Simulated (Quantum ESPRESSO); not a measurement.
# Sn: equation of state with r2SCAN

Crystal: Sn.

```
Sn
1.0
    -1.72654    1.77555    2.33834
     1.72654   -1.77555    2.33834
     1.72654    1.77555   -2.33834
Sn
1
Direct
  0.00000 0.00000 0.00000
```

This isn't the form of Sn at room conditions, which is tetragonal (white tin).

```
Program             : Quantum ESPRESSO 7.5
Task                : equation of state
Functional          : r2SCAN
Potentials or basis : SG15 PBE 1.2
Cutoff              : 952 eV
Density cutoff      : 3810 eV
k mesh              : 9 × 9 × 9
Occupations         : fermi-dirac, width 0.05 eV
Spin                : no spin polarisation
Symmetry            : off
Mixing beta         : 0.5
Most SCF iterations : 120
SCF threshold       : 1e-08 Ry
```

| Quantity | Value |
| --- | --- |
| Equilibrium volume | 26.93 Å³/atom (rough: see the caveat) |
| Bulk modulus at fixed shape and positions | 54 GPa (rough) |

Energy against volume, from the lowest point:
```tsv
volume (Å³/atom)	energy (meV/atom)
26.953	0.00
27.526	2.14
28.100	7.91
28.673	16.93
29.247	28.85
29.820	43.35
30.394	60.15
```

All runs of the series together: 27 min on 2 threads of Arm Neoverse V1, with other jobs on the host.

Caveat: the potentials were made for another functional, which shifts forces and pressure; the minimum lies near or beyond the end of the volumes run; the cell was scaled at fixed shape and fractional positions, which overstates the stiffness of a crystal with free parameters, most of all of layers and chains.
